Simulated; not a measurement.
**FeClO: reading a single point**

```xyz
6
Lattice="3.7854 0.0000 0.0000 0.0000 7.9284 0.0000 0.0000 0.0000 3.3067" Properties=species:S:1:pos:R:3 pbc="T T T"
Fe    0.9464    0.9172    2.4801
Fe    2.8391    7.0112    0.8267
Cl    0.9464    2.6166    0.8267
Cl    2.8391    5.3118    2.4801
O     0.9464    7.5453    0.8267
O     2.8391    0.3831    2.4801
```

Method: PBE, with U_eff = 5.42 eV on Fe d (all-electron-ortho-atomic projectors), spin-orbit coupling; PAW, plane waves to 420 eV, 6×3×6 Γ-centred mesh, fermi-dirac occupations (width 0.1 eV), atoms fixed.

Magnetic state (reached from a saved solution, and it need not be the lowest): Fe1 along (1.00, -0.03, 0.00), Fe2 along (-1.00, 0.02, 0.00).

Problem. Metal or insulator? Give the gap.

Solution. The gap is 1.72 eV, indirect (the least direct gap found is 1.94 eV).

Problem. Give the spin moments.

Solution. Fe1 4.21, Fe2 4.21 μB of spin moment in Bader basins; net size 0.04 μB a cell.

Problem. Which orbitals make up the band edges?

Solution. Within 0.7 eV of the edges, the states project mainly on O p (58 %), Cl p (29 %) and Fe d (12 %) below the gap and on Fe d (84 %) above it.

Problem. What does the stress say?

Solution. The pressure is 5.4 GPa (compression positive), so with the atoms held at these fractions the cell would first expand. The principal stresses 4.6, 5.0, 6.5 GPa differ, so its shape would change too.

Origin: a database entry at a rescaled volume. Caveats: gaps of Fe, Co and Ni magnets come out low on these datasets; the SCF threshold is loose for a stress.

The run behind this (6 atoms in its input) took 6.4 min of wall time on 2 threads (processor not recorded). The program was a development build.
